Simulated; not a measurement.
Relaxed sheet of SnS₂, cell area A = 11.630 Å²:

```xyz
3
Lattice="3.6646 0.0000 0.0000 -1.8323 3.1737 0.0000 0.0000 0.0000 31.9155" Properties=species:S:1:pos:R:3 pbc="T T F"
S     0.0000    0.0000   14.4741
Sn    0.0000    2.1158   15.9582
S     1.8323    1.0579   17.4424
```

Level of theory: DFT PBE+D3(BJ), scalar-relativistic, plane waves, PAW. Settings: cutoff 420 eV, Γ-centred mesh 9×9×1 on the computed 3-atom cell, Gaussian smearing of 0.02 eV; no spin polarisation. No periodic images along c.

Under strain along y with x held, atoms relaxed, stress positive in compression; ΔE is the free energy at this smearing, of which the stress is the derivative:

```csv
strain (%),σxx (N/m),σyy (N/m),ΔE (meV/cell),thickness (Å)
-2,0.372,1.558,10.99,2.993
+2,-0.318,-1.383,10.35,2.942
```

Question: Which in-plane elastic constants follow from the stresses?

Answer: Central differences over Δε = 0.04 give C22 = 73.5 N/m from the stress along the strain and C12 = 17.2 N/m from the stress across it. The sheet is hexagonal, so C22 = C11: Poisson's ratio is C12/C11 = 0.23, Young's modulus (C11² − C12²)/C11 = 69 N/m and the shear modulus (C11 − C12)/2 = 28.1 N/m.

Question: Do the energies agree?

Answer: The second difference [ΔE(−ε) + ΔE(+ε)]/(A·ε²) = (10.99 + 10.35) meV/(11.630 Å² × 0.0004) × 16.02 N/m per eV/Å² = 73.5 N/m should equal C22 = 73.5 N/m; they differ by 0.1 %, so the two routes agree. The stress in compression and in tension differ in size because of the third-order constants.

Question: The unstrained thickness between the outer atoms is 2.968 Å. How does it respond?

Answer: d ln t/dε = (2.942 − 2.993)/(2.968 × 0.04) = -0.43: the sheet thins as it is stretched, as its bonds turn towards the plane.

The reference crystal is a form of SnS2, which isn't its usual structure.

The sheet resists in-plane strain only moderately, less than a transition-metal disulfide such as MoS₂, where metal d states add to the bonding. In SnS₂ the filled Sn 4d shell contributes little, and the layer is held by polar bonds between Sn 5s/5p and S 3p states. The octahedra share edges and the sulfur planes are free to move along the normal, so part of the strain probably goes into bond angles rather than bond lengths, which fits the marked thinning under tension. The larger stress in compression than in tension is the usual sign of anharmonic bonding, with repulsion rising faster than attraction falls off.

The thickness response of -0.43 applies with the transverse width held and isn't the out-of-plane Poisson's ratio of a freely contracting ribbon. That ratio would be smaller in size, because lateral contraction thickens the sheet again. The constants describe small in-plane deformations and set neither the breaking strain nor the bending stiffness.

Wall time of the runs, where recorded: PBE+D3(BJ) relaxation (3 runs, 3 atoms), 23 to 33 s each on one thread; PBE+D3(BJ) cell relaxation (2 runs, 3 to 6 atoms), 38 to 44 s each on 2 to 4 threads. They ran on Arm Neoverse V1 or Arm Neoverse V2 (where recorded). Launch command of the longest: `dft run input.yaml --threads 2 --pin off --max-ram 5120MiB --backend cpu --events-out ev --progress --plain --runs-dir out`. The times give a sense of scale, and aren't a controlled comparison. Some hosts were shared, so the times are rough. The program was a development build.
